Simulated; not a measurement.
**HgTe: other elements on the same sites**

The structure type of HgTe is kept and its elements are changed: Te → S. Wanted are volume, gap and formation energy of each.

Computed with an electronic-structure code (DFT r2SCAN, scalar-relativistic, plane waves, PAW, unless a step's input says otherwise).

### Step 1. Starting point

The structure is trigonal, space group P3_121 (No. 152). The conventional cell has a = 4.675 Å, b = 4.675 Å, c = 10.386 Å, α = 90.00°, β = 90.00°, γ = 120.00°. Around Hg (site symmetry 2) lie 2 Te at 2.71 Å. Te (site symmetry 2) has 2 Hg at 2.71 Å as nearest neighbours.

Coordinates:

```cif
data_structure
_symmetry_space_group_name_H-M 'P 1'
_symmetry_Int_Tables_number 1
_cell_length_a 4.6750
_cell_length_b 4.6750
_cell_length_c 10.3861
_cell_angle_alpha 90.000
_cell_angle_beta 90.000
_cell_angle_gamma 120.000
_cell_volume 196.59
loop_
_atom_site_label
_atom_site_type_symbol
_atom_site_fract_x
_atom_site_fract_y
_atom_site_fract_z
_atom_site_occupancy
Hg1 Hg 0.30897 0.30897 0.00000 1
Hg2 Hg 0.00000 0.69103 0.66667 1
Hg3 Hg 0.69103 0.00000 0.33333 1
Te1 Te 0.48891 0.48891 0.50000 1
Te2 Te 0.00000 0.51109 0.16667 1
Te3 Te 0.51109 0.00000 0.83333 1
```

It goes back to an entry of the Materials Project, which need not be the stable form.

This cell was relaxed beforehand with the same method: volume 32.76 Å³/atom, gap on the mesh 0.96 eV.

### Step 2. Swap Te → S

The start of HgS: fractional positions of relaxed HgTe, cell scaled by 0.917, a guess from tabulated radii.

### Step 3. Probe: one point at the start (HgS)

The input, input.yaml:

```yaml
crystal:
  lattice:
    - [4.285188517, 0.0, 0.0]
    - [-2.1425942585, 3.7110821157, 0.0]
    - [0.0, 0.0, 9.5199954451]
  atoms:
    - { symbol: Hg, position: [0.3089662148, 0.3089662148, 0.0] }
    - { symbol: Hg, position: [0.0, 0.6910337852, 0.6666666667] }
    - { symbol: Hg, position: [0.6910337852, 0.0, 0.3333333333] }
    - { symbol: S, position: [0.4889075504, 0.4889075504, 0.5] }
    - { symbol: S, position: [0.0, 0.5110924496, 0.1666666667] }
    - { symbol: S, position: [0.5110924496, 0.0, 0.8333333333] }
basis:
  ecutwfc: 500
kpoints:
  mp_grid: { grid: [6, 6, 2] }
hamiltonian:
  xc: r2scan
scf:
  occupations: { method: gaussian, width: 0.1 }
output:
  forces: true
  stress: true
  eigenvalues: true
```

Launch:

```
> dft run input.yaml --threads 1 --pin off --max-ram 2560MiB --backend cpu --events-out ev --progress --plain --runs-dir out
```

Log, cut to the lines that bear on the results:

```text
[...]
SCF converged after 6 iterations
Free energy (F): -44202.116806 eV
[...]
E sigma→0 (E₀):  -44202.116806 eV
Fermi energy:    8.113197 eV
[...]
--- Forces (eV/Å), atoms counted from 1 ---
  atom   1  Hg    -0.06476182    -0.11217076     0.00000000
  atom   2  Hg    -0.06476182     0.11217076     0.00000000
  atom   3  Hg     0.12952364     0.00000000     0.00000000
  atom   4  S      0.34399040     0.59580885     0.00000000
  atom   5  S      0.34399040    -0.59580885    -0.00000000
  atom   6  S     -0.68798080     0.00000000     0.00000000
[...]
--- Stress (GPa, compression-positive) ---
       -3.859665       0.000000       0.000000
        0.000000      -3.859665       0.000000
        0.000000       0.000000      -4.023178
  P = ⅓ Tr σ = -3.9142 GPa (-39.142 kbar)
--- Band table (eV; the first three rows and the last of 14) ---
[...]
```

Wall time 14 s (1 thread of Intel Xeon Platinum 8259CL at 2.50GHz (Skylake/Cascade Lake), shared host); peak memory 0.71 GiB.

The probe gives pressure -3.9 GPa, largest force 0.69 eV/Å, gap on this mesh 1.12 eV. With stress or forces this large, a rough relaxation on a coarse mesh goes ahead of the careful one.

### Step 4. Rough relaxation on the coarse mesh (HgS)

Changes to input.yaml since step 3:

```diff
@@ -24 +24,6 @@
   eigenvalues: true
+relax:
+  adjacent_minimum: "off"
+  f_tol: 0.05
+  max_steps: 60
+  cell: { stress_tol: 0.5 }
```

Launch:

```
> dft run input.yaml --threads 1 --pin off --max-ram 2560MiB --backend cpu --events-out ev --progress --plain --runs-dir out
```

Log:

```text
Warning: RAYON_NUM_THREADS=1 ignored (pool sized by the plan → 1); use --threads N
Engine: dft, x86_64-unknown-linux-gnu
Pseudopotentials: kind: paw
Pseudopotential: Hg, paw, valence charge 20, recommended cutoff 500 eV (meta_gga), Hg.paw
Pseudopotential: S, paw, valence charge 6, recommended cutoff 500 eV (meta_gga), S.paw
Functional definition: r2SCAN
  parameter k0 = 0.174
  parameter k1 = 0.065
  parameter a1 = 4.9479
  exchange = r2scan_x(k0 = k0, k1 = k1, a1 = a1)
  correlation = r2scan_c
Crystal: 6 atoms, lattice volume = 151.394 Å³
Basis set: ecut = 500 eV, 3809 PW (Γ), exchange–correlation on 128×128×288 points (64 copies of the dense FFT grid, shifted against one another)
Bands: 47, of which v1, the nominal top of the filled ones, is band 39 counted from 1 (38 counted from 0)
Symmetry: 6 space group operations
Space group: P3121 (ITA 152), of the structure as read, at distance tolerance 5.3e-5 Å
k-points: 14 of 72 (time reversal used)
Non-local potential: Hg, projectors of the file, l = 0: 3, l = 1: 2, l = 2: 2, l = 3: 1
Non-local potential: S, projectors of the file, l = 0: 2, l = 1: 2, l = 2: 2
PAW form: soft (Blöchl's): semilocal exchange-correlation on the pseudo side does not see the compensation charge
PAW frozen core: Hg, regenerated for the run's functional (the file was generated under x = pbe(κ = 0.804, μ = 0.2195149727645171), c = pbe(β = 0.06672455060314922))
PAW frozen core: S, regenerated for the run's functional (the file was generated under x = pbe(κ = 0.804, μ = 0.2195149727645171), c = pbe(β = 0.06672455060314922))
PAW one-centre angular grid: Hg, 590 points (default); XC on 160 Gauss nodes
PAW one-centre angular grid: S, 302 points (default); XC on 160 Gauss nodes
Initial density: superposition of atomic densities (neutral atoms: chi_scale 0, normalization atom), corrected by the library's trained network
Initial wavefunctions: pseudopotential atomic-orbital guess
Functional: x = r2scan, c = r2scan; τ floored in thin density (d = 2e-4 eV/Å³)
SCF iter   1: F=—  HF=-44202.106787 eV  |F-HF|=—  |Δ(HF+E_count)|=         —  Δρ=7.74e-3  dr2=5.81e-2  dr2_τ=7.58e-2  ethr=1.77e-3  ⟨swp⟩=7.1  Hψ=2538  notcnv=0  defer=2
preconditioner: auto → Resta (q_TF=auto, 2.443 Å⁻¹)  ε∞=5.5  [insulator: Δε(μ)=1.081 eV  Ē_g=10.493 eV  σ=0.100 eV  W_gap=1.00  n_scr=36 (ndim 8)  ℏωp=22.2 eV  f_vac=0.036  D(μ)=0.00/eV (n_scr^D=0)  ε∞_Penn≈5.5]
SCF iter   2: F=—  HF=-44202.114977 eV  |F-HF|=—  |Δ(HF+E_count)|=   8.19e-3  Δρ=3.85e-3  dr2=1.03e-2  dr2_τ=2.37e-3  ethr=7.45e-5  ⟨swp⟩=2.0  Hψ=1001  notcnv=0  defer=7
SCF iter   3: F=—  HF=-44202.116333 eV  |F-HF|=—  |Δ(HF+E_count)|=   1.36e-3  Δρ=1.08e-3  dr2=1.12e-3  dr2_τ=5.06e-5  ethr=1.32e-5  ⟨swp⟩=2.5  Hψ=995  notcnv=0  defer=7
SCF iter   4: F=—  HF=-44202.116571 eV  |F-HF|=—  |Δ(HF+E_count)|=   2.39e-4  Δρ=1.68e-4  dr2=2.66e-5  dr2_τ=1.18e-5  ethr=1.44e-6  ⟨swp⟩=2.0  Hψ=987  notcnv=0  defer=7
SCF iter   5: F=—  HF=-44202.116803 eV  |F-HF|=—  |Δ(HF+E_count)|=   2.32e-4  Δρ=4.93e-5  dr2=3.47e-6  dr2_τ=2.80e-7  ethr=3.41e-8  ⟨swp⟩=2.1  Hψ=985  notcnv=0  defer=7
SCF iter   6: F=-44202.116806 eV  HF=-44202.116806 eV  |F-HF|=8.95e-8  |Δ(HF+E_count)|=   2.72e-6  Δρ=7.94e-6  dr2=9.20e-8  dr2_τ=9.60e-9  ethr=1.28e-10  ⟨swp⟩=8.3  Hψ=3372  notcnv=0
SCF 1 converged in 6 iterations: F = -44202.116806 eV  dr2 = 9.20e-8
relax step   1: F+E_penalty+E_count = -44202.11680627 eV  Δ(F+E_penalty+E_count) = +0.000e0 eV  max|allowed force component| = 6.880e-1 eV/Å  Δτ_max = 0.0000 Å  P = -3.914 GPa  Ω = 151.394 Å³  (6 SCF iters, dr2 threshold 1.00e-7 eV, accepted)
Crystal: 6 atoms, lattice volume = 138.640 Å³
Basis set: ecut = 500 eV, 3497 PW (Γ), exchange–correlation on 128×128×288 points (64 copies of the dense FFT grid, shifted against one another)
Initial density: handed on by an earlier stage of this run
Initial wavefunctions: those handed on with the density
iter 1 solved again at ethr=2.46e-5 eV; its pass at ethr=3.10e-3 eV (dr2=1.92e-2 eV) is discarded
SCF iter   1: F=—  HF=-44201.476836 eV  |F-HF|=—  |Δ(HF+E_count)|=         —  Δρ=5.25e-3  dr2=2.22e-2  dr2_τ=1.66e0  ethr=2.46e-5  ⟨swp⟩=2.4  Hψ=3324  notcnv=0
preconditioner: auto → Resta (q_TF=auto, 2.479 Å⁻¹)  ε∞=5.5  [insulator: Δε(μ)=1.489 eV  Ē_g=10.888 eV  σ=0.100 eV  W_gap=1.00  n_scr=36 (ndim 8)  ℏωp=23.2 eV  f_vac=0.015  D(μ)=0.00/eV (n_scr^D=0)  ε∞_Penn≈5.5]
SCF iter   2: F=—  HF=-44202.262939 eV  |F-HF|=—  |Δ(HF+E_count)|=   7.86e-1  Δρ=2.75e-3  dr2=9.29e-3  dr2_τ=3.82e-4  ethr=2.46e-5  ⟨swp⟩=2.0  Hψ=1316  notcnv=0
SCF iter   3: F=—  HF=-44202.262793 eV  |F-HF|=—  |Δ(HF+E_count)|=   1.45e-4  Δρ=1.09e-3  dr2=1.14e-3  dr2_τ=1.62e-4  ethr=1.19e-5  ⟨swp⟩=2.0  Hψ=1016  notcnv=0
SCF iter   4: F=—  HF=-44202.263142 eV  |F-HF|=—  |Δ(HF+E_count)|=   3.48e-4  Δρ=4.20e-4  dr2=2.74e-4  dr2_τ=1.19e-5  ethr=1.46e-6  ⟨swp⟩=1.0  Hψ=658  notcnv=0
SCF iter   5: F=—  HF=-44202.263372 eV  |F-HF|=—  |Δ(HF+E_count)|=   2.31e-4  Δρ=8.06e-5  dr2=1.11e-5  dr2_τ=3.68e-7  ethr=3.51e-7  ⟨swp⟩=2.0  Hψ=1036  notcnv=0
SCF iter   6: F=-44202.263375 eV  HF=-44202.263375 eV  |F-HF|=4.31e-8  |Δ(HF+E_count)|=   2.73e-6  Δρ=7.71e-6  dr2=9.66e-8  dr2_τ=1.68e-8  ethr=7.69e-10  ⟨swp⟩=5.4  Hψ=3174  notcnv=0
SCF 2 converged in 6 iterations: F = -44202.263375 eV  dr2 = 9.66e-8
relax step   2: F+E_penalty+E_count = -44202.26337521 eV  Δ(F+E_penalty+E_count) = -1.466e-1 eV  max|allowed force component| = 5.438e-2 eV/Å  Δτ_max = 0.0437 Å  P = +1.895 GPa  Ω = 138.640 Å³  energy of the carried Pulay correction = +3.423e-3 eV  (6 SCF iters, dr2 threshold 6.00e-7 eV, accepted)
Crystal: 6 atoms, lattice volume = 146.139 Å³
Basis set: ecut = 500 eV, 3689 PW (Γ), exchange–correlation on 128×128×288 points (64 copies of the dense FFT grid, shifted against one another)
iter 1 solved again at ethr=3.75e-5 eV; its pass at ethr=3.10e-3 eV (dr2=2.92e-2 eV) is discarded
SCF iter   1: F=—  HF=-44201.654730 eV  |F-HF|=—  |Δ(HF+E_count)|=         —  Δρ=5.84e-3  dr2=3.05e-2  dr2_τ=1.21e0  ethr=3.75e-5  ⟨swp⟩=1.1  Hψ=2962  notcnv=0
preconditioner: auto → Resta (q_TF=auto, 2.457 Å⁻¹)  ε∞=5.4  [insulator: Δε(μ)=1.603 eV  Ē_g=10.732 eV  σ=0.100 eV  W_gap=1.00  n_scr=36 (ndim 8)  ℏωp=22.6 eV  f_vac=0.037  D(μ)=0.00/eV (n_scr^D=0)  ε∞_Penn≈5.4]
SCF iter   2: F=—  HF=-44202.319734 eV  |F-HF|=—  |Δ(HF+E_count)|=   6.65e-1  Δρ=3.03e-3  dr2=9.06e-3  dr2_τ=1.57e-3  ethr=3.75e-5  ⟨swp⟩=2.9  Hψ=1385  notcnv=0
SCF iter   3: F=—  HF=-44202.319629 eV  |F-HF|=—  |Δ(HF+E_count)|=   1.05e-4  Δρ=1.92e-3  dr2=3.56e-3  dr2_τ=2.10e-4  ethr=1.16e-5  ⟨swp⟩=1.0  Hψ=658  notcnv=0
SCF iter   4: F=—  HF=-44202.320270 eV  |F-HF|=—  |Δ(HF+E_count)|=   6.40e-4  Δρ=2.53e-4  dr2=9.13e-5  dr2_τ=2.69e-5  ethr=4.56e-6  ⟨swp⟩=2.0  Hψ=1029  notcnv=0
SCF iter   5: F=—  HF=-44202.320503 eV  |F-HF|=—  |Δ(HF+E_count)|=   2.33e-4  Δρ=1.21e-4  dr2=1.84e-5  dr2_τ=1.06e-6  ethr=1.17e-7  ⟨swp⟩=2.7  Hψ=1098  notcnv=0
SCF iter   6: F=—  HF=-44202.320512 eV  |F-HF|=—  |Δ(HF+E_count)|=   8.69e-6  Δρ=3.20e-5  dr2=1.30e-6  dr2_τ=8.46e-8  ethr=2.36e-8  ⟨swp⟩=2.0  Hψ=1025  notcnv=0
SCF iter   7: F=-44202.320512 eV  HF=-44202.320512 eV  |F-HF|=2.47e-8  |Δ(HF+E_count)|=   6.01e-7  Δρ=7.42e-6  dr2=1.19e-7  dr2_τ=5.28e-9  ethr=7.69e-10  ⟨swp⟩=6.0  Hψ=2593  notcnv=0
SCF 3 converged in 7 iterations: F = -44202.320512 eV  dr2 = 1.19e-7
relax step   3: F+E_penalty+E_count = -44202.32051221 eV  Δ(F+E_penalty+E_count) = -5.714e-2 eV  max|allowed force component| = 1.280e-1 eV/Å  Δτ_max = 0.0689 Å  P = +0.079 GPa  Ω = 146.139 Å³  energy of the carried Pulay correction = +1.375e-3 eV  (7 SCF iters, dr2 threshold 6.00e-7 eV, accepted)
[... 11 lines left out ...]
relax step   4: F+E_penalty+E_count = -44202.34124790 eV  Δ(F+E_penalty+E_count) = -2.074e-2 eV  max|allowed force component| = 9.376e-2 eV/Å  Δτ_max = 0.0661 Å  P = +0.015 GPa  Ω = 149.261 Å³  energy of the carried Pulay correction = +5.521e-4 eV  (7 SCF iters, dr2 threshold 6.00e-7 eV, accepted)
[... 12 lines left out ...]
relax step   5: F+E_penalty+E_count = -44202.34883869 eV  Δ(F+E_penalty+E_count) = -7.591e-3 eV  max|allowed force component| = 8.961e-2 eV/Å  Δτ_max = 0.1046 Å  P = -0.195 GPa  Ω = 152.602 Å³  energy of the carried Pulay correction = -3.095e-4 eV  (7 SCF iters, dr2 threshold 5.49e-7 eV, accepted)
[... 10 lines left out ...]
relax step   6: F+E_penalty+E_count = -44202.35120785 eV  Δ(F+E_penalty+E_count) = -2.369e-3 eV  max|allowed force component| = 3.170e-3 eV/Å  Δτ_max = 0.0183 Å  P = -0.002 GPa  Ω = 152.247 Å³  energy of the carried Pulay correction = -2.187e-4 eV  (6 SCF iters, dr2 threshold 5.02e-7 eV, accepted)
Initial wavefunctions: pseudopotential atomic-orbital guess (no wavefunctions were taken with the density)
iter 1 solved again at ethr=3.54e-7 eV; its pass at ethr=3.10e-3 eV (dr2=2.76e-4 eV) is discarded
SCF iter   1: F=—  HF=-44202.351136 eV  |F-HF|=—  |Δ(HF+E_count)|=         —  Δρ=1.64e-4  dr2=8.84e-7  dr2_τ=1.40e-6  ethr=3.54e-7  ⟨swp⟩=3.0  Hψ=4219  notcnv=0
preconditioner: auto → Resta (q_TF=auto, 2.441 Å⁻¹)  ε∞=5.3  [insulator: Δε(μ)=1.957 eV  Ē_g=10.721 eV  σ=0.100 eV  W_gap=1.00  n_scr=36 (ndim 8)  ℏωp=22.1 eV  f_vac=0.047  D(μ)=0.00/eV (n_scr^D=0)  ε∞_Penn≈5.3]
SCF iter   2: F=—  HF=-44202.351461 eV  |F-HF|=—  |Δ(HF+E_count)|=   3.25e-4  Δρ=8.26e-5  dr2=2.34e-7  dr2_τ=4.51e-6  ethr=1.13e-9  ⟨swp⟩=2.0  Hψ=1036  notcnv=0
SCF iter   3: F=-44202.351478 eV  HF=-44202.351478 eV  |F-HF|=2.41e-9  |Δ(HF+E_count)|=   1.72e-5  Δρ=1.59e-6  dr2=3.47e-9  dr2_τ=6.69e-10  ethr=7.69e-12  ⟨swp⟩=4.9  Hψ=3164  notcnv=0
SCF 7 converged in 3 iterations: F = -44202.351478 eV  dr2 = 3.47e-9
relax step   7: F+E_penalty+E_count = -44202.35147831 eV  Δ(F+E_penalty+E_count) = -2.705e-4 eV  max|allowed force component| = 3.149e-3 eV/Å  Δτ_max = 0.0000 Å  P = -0.000 GPa  Ω = 152.247 Å³  stress off target by 2.36e-3 GPa  SCF on the basis re-selected at this cell (its energy is not comparable with the rows above)  (3 SCF iters)
basis re-selected at this cell: Δ(F+E_penalty+E_count) = -2.705e-4 eV, ΔP = +0.002 GPa vs the last step (what re-selecting the basis moved, of the pressure what is left beyond the Pulay correction that the steps carried, after the strain that the cell walked since its last selection, with what the two solves' SCF thresholds leave and, on support functions, any second-order correction that the steps lacked; it is no measure of the basis error at this ecutwfc). This SCF's stress stands 2.36e-3 GPa from its target on what of the cell is left free (relax.cell.stress_tol is 5.00e-1 GPa) and its largest allowed force component is 3.15e-3 eV/Å (relax.f_tol is 5.00e-2 eV/Å): within both
SCF converged after 3 iterations
Free energy (F): -44202.351478 eV
Harris-Foulkes:  -44202.351478 eV  (|F-HF|=2.41e-9)
Internal energy: -44202.351478 eV  (E = F + TS)
E sigma→0 (E₀):  -44202.351478 eV
Fermi energy:    8.392367 eV
--- Per-component energies (eV) ---
  E_band       = -1579.459170
  E_kinetic    = 2126.679079
  E_local      = -10197.331121  (includes V_loc(G=0)·N_el)
  E_nonlocal   = 307.938462
  E_hartree    = 4327.165213
  E_xc         = -897.135893
  E_vxc        = -1149.315590  (∫ρ·V_xc dr)
  E_paw        = -31742.118776  (= ΣΔE_a)
  E_vpaw       = -1395.241760  (= ΣTr[D̂ρ^β])
  E_aug_tail   = 0.001141  (compensation charges beyond the density's cutoff)
  E_vtau       = 73.480736  (kinetic-family band-sum trace: ∫τ·v_τ [+ j·A + Jᵃ·Aᵃ] dr)
  E_ewald      = -8126.773501
  E_core_change = -0.776083  (= ΣΔE_core)
  E_smearing   = -0.000000  (= −TS)
  E_closure    = 0.000000  (closes the sum)
  Σ components = -44202.351478   (vs F -44202.351478, Δ=0.00e0)
--- Forces (eV/Å), atoms counted from 1 ---
  atom   1  Hg     0.00149605     0.00259123     0.00000000
  atom   2  Hg     0.00149605    -0.00259123     0.00000000
  atom   3  Hg    -0.00299209     0.00000000     0.00000000
  atom   4  S      0.00157450     0.00272711     0.00000000
  atom   5  S      0.00157450    -0.00272711     0.00000000
  atom   6  S     -0.00314900     0.00000000     0.00000000
  max |Σ_I F_I| component: 7.39e-17 eV/Å
--- Stress (GPa, compression-positive) ---
       -0.001473       0.000000      -0.000000
        0.000000      -0.001473      -0.000000
       -0.000000      -0.000000       0.002361
  P = ⅓ Tr σ = -0.0002 GPa (-0.002 kbar)
--- Band table (eV; the first three rows and the last of 14) ---
  k-point 0: bands = ["-108.9540", "-108.9540", "-108.9540", "-56.9302", "-56.9302", "-56.9287", "-56.7357", "-56.7354", "-56.7354", "-56.7176", "-56.7176", "-56.7171", "-6.0656", "-5.1238", "-5.1238", "0.1418", "0.1418", "0.6180", "0.6808", "0.6808", "0.9269", "1.0721", "1.1690", "1.1690", "1.3579", "1.3579", "1.4140", "1.4140", "1.4871", "1.5111", "3.5119", "3.5119", "5.7288", "6.0114", "6.0946", "6.0946", "7.1984", "7.4049", "7.4049", "9.3687", "11.2656", "11.2656", "12.6757", "12.6757", "13.5070", "14.5188", "14.5188"]
  k-point 1: bands = ["-108.9540", "-108.9540", "-108.9540", "-56.9308", "-56.9292", "-56.9292", "-56.7356", "-56.7356", "-56.7353", "-56.7178", "-56.7173", "-56.7173", "-5.7947", "-5.7947", "-4.6712", "-0.4224", "0.4997", "0.4997", "0.8681", "0.9512", "0.9512", "0.9524", "1.1150", "1.1150", "1.3496", "1.3672", "1.4328", "1.4328", "1.4916", "1.4916", "3.4157", "4.3825", "4.3825", "6.0811", "6.2410", "6.2410", "7.3248", "7.4113", "7.4113", "10.2456", "10.2456", "10.9742", "12.5809", "13.7547", "13.7547", "14.4554", "14.4554"]
  k-point 2: bands = ["-108.9540", "-108.9540", "-108.9540", "-56.9303", "-56.9303", "-56.9287", "-56.7358", "-56.7355", "-56.7354", "-56.7176", "-56.7176", "-56.7172", "-5.9619", "-5.1159", "-5.0831", "0.1040", "0.1313", "0.6587", "0.7265", "0.7943", "0.9406", "1.1237", "1.1934", "1.1981", "1.3509", "1.3650", "1.3967", "1.4369", "1.4938", "1.5333", "3.5484", "3.6253", "4.8491", "5.5344", "6.0211", "6.3617", "6.7923", "7.0933", "7.3164", "9.8275", "11.3866", "11.7033", "12.1566", "12.6978", "13.5009", "14.1868", "14.5306"]
  k-point 13: bands = ["-108.9540", "-108.9540", "-108.9540", "-56.9309", "-56.9293", "-56.9293", "-56.7358", "-56.7358", "-56.7355", "-56.7178", "-56.7175", "-56.7175", "-5.3874", "-5.3874", "-4.8130", "-0.2699", "0.6829", "0.6829", "0.9134", "1.0468", "1.0468", "1.1158", "1.2061", "1.2061", "1.4230", "1.4513", "1.4913", "1.4913", "1.6161", "1.6161", "3.6231", "3.6656", "3.6656", "5.1170", "5.1170", "5.4905", "5.8142", "5.8142", "6.8803", "10.6200", "11.2694", "11.2694", "12.7560", "12.7560", "13.1218", "14.1644", "14.8605"]
--- Relaxed structure (6 steps of the walk, 6 accepted, 1 SCFs on fresh bases) ---
  F+E_penalty+E_count = -44202.35147831 eV   max|allowed force component| = 3.149e-3 eV/Å   (the final SCF, on the basis selected at the relaxed cell)
  cell:  # Å, volume = 152.2466 Å³
    - [4.269037882100772, 0.0, 0.0]
    - [-2.134518941050386, 3.697095255617386, -9.744821228526491e-33]
    - [0.0, -2.499827565552134e-32, 9.646217981178562]
  atoms:
    - { symbol: Hg, position: [0.2534039958666869, 0.25340399586668694, 0.0] }
    - { symbol: Hg, position: [5.551115123125783e-17, 0.7465960041333133, 0.6666666666666667] }
    - { symbol: Hg, position: [0.7465960041333132, 1.5581470326687545e-19, 0.33333333333333337] }
    - { symbol: S, position: [0.5287424335096114, 0.5287424335096114, 0.5] }
    - { symbol: S, position: [5.551115123125783e-17, 0.47125756649038875, 0.16666666666666669] }
    - { symbol: S, position: [0.47125756649038864, 1.5581470326687548e-19, 0.8333333333333335] }
```

Wall time 1.8 min (1 thread of Intel Xeon Platinum 8259CL at 2.50GHz (Skylake/Cascade Lake), shared host); peak memory 0.75 GiB.

Step by step:

| step | energy from step 1 (eV/cell) | largest force component (eV/Å) | pressure (GPa) | volume (Å³) |
| --- | --- | --- | --- | --- |
| 1 | 0.0000 | 0.6880 | -3.91 | 151.39 |
| 2 | -0.1466 | 0.0544 | 1.89 | 138.64 |
| 3 | -0.2037 | 0.1280 | 0.08 | 146.14 |
| 4 | -0.2244 | 0.0938 | 0.02 | 149.26 |
| 5 | -0.2320 | 0.0896 | -0.19 | 152.60 |
| 6 | -0.2344 | 0.0032 | 0.00 | 152.25 |
| 7 | -0.2347 | 0.0031 | 0.00 | 152.25 |

Step 1 is the start. Step 7 repeats the geometry before it on a plane-wave basis chosen anew for that cell, so its energy need not be comparable with the rows above.

|  | before | after | change |
| --- | --- | --- | --- |
| a (Å) | 4.285 | 4.269 | -0.4 % |
| b (Å) | 4.285 | 4.269 | -0.4 % |
| c (Å) | 9.520 | 9.646 | +1.3 % |
| volume (Å³/atom) | 25.23 | 25.37 | +0.6 % |
| shortest distance (Å) | 2.483 | 2.372 | -4.5 % |
| space group (0.01 Å) | P3_121 | P3_121 | same |

The run keeps the 6 symmetry operations of the start, so it could not have lowered the symmetry.

(Continued in part 2 of 2.)
